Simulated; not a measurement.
The system is YbB6.

```
Yb B
1.0
     4.14440    0.00000    0.00000
     0.00000    4.14440    0.00000
     0.00000    0.00000    4.14440
Yb B
1 6
Direct
  0.00000 0.00000 0.00000
  0.50000 0.50000 0.79300
  0.50000 0.50000 0.20700
  0.50000 0.79300 0.50000
  0.79300 0.50000 0.50000
  0.50000 0.20700 0.50000
  0.20700 0.50000 0.50000
```

```yaml
Program: an electronic-structure code
Task: relaxation of cell and atoms
Functional: LDA
Potentials_or_basis: built-in PAW
Cutoff: "420 eV (not typed: the program's choice for these potentials)"
k_mesh: 7 × 7 × 7
Occupations: fermi-dirac, width 0.05 eV
Spin: collinear spin, ferromagnetic start
Starting_moments: "[1.0, 0.0, 0.0, 0.0, 0.0, 0.0, 0.0] μB"
```

At the start: volume 10.17 Å³/atom.

**Question.** Where does the relaxation end?

**Answer.** It ends after 8 steps and the volume is 9.55 Å³/atom (-6.1 %); space group Pm-3m (No. 221, to 0.05 Å); moment 0.00 μB per cell.

The path:
```
step  energy change (eV)  largest force (eV/Å)  volume (Å³)
   1              0.0000                1.4003        71.18
   2             -0.2157                0.5707        67.78
   3             -0.2377                0.0283        66.59
   4             -0.2378                0.0138        66.85
   5             -0.2378                0.0002        66.87
   6             -0.2315                0.0018        66.87
   7             -0.2316                0.0002        66.82
   8             -0.2314                0.0003        66.82
```

Final structure:
```yaml
crystal:
  lattice:
    - [4.05784, 0.00000, 0.00000]
    - [0.00000, 4.05784, 0.00000]
    - [0.00000, 0.00000, 4.05784]
  atoms:
    - { symbol: Yb, position: [0.00000, 0.00000, 0.00000] }
    - { symbol: B, position: [0.50000, 0.50000, 0.79972] }
    - { symbol: B, position: [0.50000, 0.50000, 0.20028] }
    - { symbol: B, position: [0.50000, 0.79972, 0.50000] }
    - { symbol: B, position: [0.79972, 0.50000, 0.50000] }
    - { symbol: B, position: [0.50000, 0.20028, 0.50000] }
    - { symbol: B, position: [0.20028, 0.50000, 0.50000] }
```

Caveat: the plane-wave basis is chosen anew once the cell has moved, so the energies of steps on either side of that aren't comparable; the pressure holds a Pulay correction of +0.3 GPa for the finite cutoff; without U or exact exchange the f levels are misplaced, which can shift volumes; the PAW data sets come from PBE, with cores solved anew for the run's functional, which leaves a small shift of forces and pressure; the starting moments weren't kept.

The LDA cell relaxation behind this (7 atoms in its input) took 20 s of wall time on 4 threads of AMD EPYC 7R43 (Zen 3), with a peak memory of 0.48 GiB. Command: `dft run input.yaml --threads 4 --pin off --max-ram 11264MiB --backend cpu --events-out ev --progress --plain --runs-dir out`. The host was shared, so the time is rough. The program was a development build.
